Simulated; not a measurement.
# ZnAs: a trial structure relaxed

Aim: relax ZnAs from this start, structure reported for this formula (Pbca, No. 61), and see where it ends.

Program: an electronic-structure code. Level of theory: DFT PBE, scalar-relativistic, plane waves, PAW. These are calculated values, not measurements.

## 1. The structure to begin with

Symmetry: Pbca, No. 61, orthorhombic system. Conventional cell: a = 5.673 Å, b = 7.275 Å, c = 7.557 Å, α = 90.00°, β = 90.00°, γ = 90.00°. Around Zn (site symmetry 1) lie 4 As at 2.47 to 2.70 Å and 1 Zn at 2.73 Å. As (site symmetry 1) has 1 As at 2.43 Å and 4 Zn at 2.47 to 2.70 Å as nearest neighbours.

Structure file:

```cif
data_structure
_symmetry_space_group_name_H-M 'Pbca'
_symmetry_Int_Tables_number 61
_cell_length_a 5.6731
_cell_length_b 7.2754
_cell_length_c 7.5572
_cell_angle_alpha 90.000
_cell_angle_beta 90.000
_cell_angle_gamma 90.000
_cell_volume 311.92
loop_
_atom_site_label
_atom_site_type_symbol
_atom_site_symmetry_multiplicity
_atom_site_Wyckoff_symbol
_atom_site_fract_x
_atom_site_fract_y
_atom_site_fract_z
_atom_site_occupancy
Zn1 Zn 8 c 0.54145 0.62021 0.63546 1
As1 As 8 c 0.13820 0.07269 0.10084 1
```

(A quick probe on a coarse mesh, which set the mesh and smearing, is not shown.)

## 3. Relaxing cell and atoms

input.yaml

```yaml
crystal:
  lattice:
    - [5.6731, 0.0, 0.0]
    - [0.0, 7.2754, 0.0]
    - [0.0, 0.0, 7.5572]
  atoms:
    - { symbol: Zn, position: [0.54145, 0.62021, 0.63546] }
    - { symbol: Zn, position: [0.95855, 0.37979, 0.13546] }
    - { symbol: Zn, position: [0.04145, 0.87979, 0.36454] }
    - { symbol: Zn, position: [0.45855, 0.12021, 0.86454] }
    - { symbol: Zn, position: [0.45855, 0.37979, 0.36454] }
    - { symbol: Zn, position: [0.04145, 0.62021, 0.86454] }
    - { symbol: Zn, position: [0.95855, 0.12021, 0.63546] }
    - { symbol: Zn, position: [0.54145, 0.87979, 0.13546] }
    - { symbol: As, position: [0.1382, 0.07269, 0.10084] }
    - { symbol: As, position: [0.3618, 0.92731, 0.60084] }
    - { symbol: As, position: [0.6382, 0.42731, 0.89916] }
    - { symbol: As, position: [0.8618, 0.57269, 0.39916] }
    - { symbol: As, position: [0.8618, 0.92731, 0.89916] }
    - { symbol: As, position: [0.6382, 0.07269, 0.39916] }
    - { symbol: As, position: [0.3618, 0.57269, 0.10084] }
    - { symbol: As, position: [0.1382, 0.42731, 0.60084] }
basis:
  ecutwfc: 420
kpoints:
  mp_grid: { grid: [6, 6, 6] }
hamiltonian:
  xc: pbe
scf:
  occupations: { method: gaussian, width: 0.02 }
output:
  forces: true
  stress: true
  eigenvalues: true
relax:
  adjacent_minimum: "off"
  f_tol: 0.01
  max_steps: 80
  cell: { stress_tol: 0.05 }
```

Launch:

```bash
> dft run input.yaml --threads 1 --pin off --max-ram 2560MiB --backend cpu --events-out ev --progress --plain --runs-dir out
```

Before running it: what results should come out?

The runs gave:

Formation energies count from the elements, computed with the same settings in runs not shown here.

| quantity | value |
| --- | --- |
| cell | a = 5.749 Å, b = 7.323 Å, c = 7.637 Å, α = 90.00°, β = 90.00°, γ = 90.00° |
| space group | Pbca (No. 61) |
| volume | 20.10 Å³/atom |
| gap on the mesh | 0.39 eV |
| formation energy from the elements | -0.132 eV/atom |

In words: The space group stayed Pbca, and from the first guess the volume went from 19.49 to 20.10 Å³/atom. With -0.13 eV/atom it lies under the elements, which doesn't yet make it stable against other compounds of them.

These are semilocal Kohn-Sham gaps, which aren't the measured quantity. Such gaps usually fall short of the measured ones.

Wall time of the runs with 16 atoms in the input: PBE single point, 31 s; PBE cell relaxation, 7.8 min. They ran on one thread of Intel Xeon 6975P-C (Granite Rapids). This isn't a like-for-like benchmark. The hosts were shared, so the times are rough. The program was a development build.
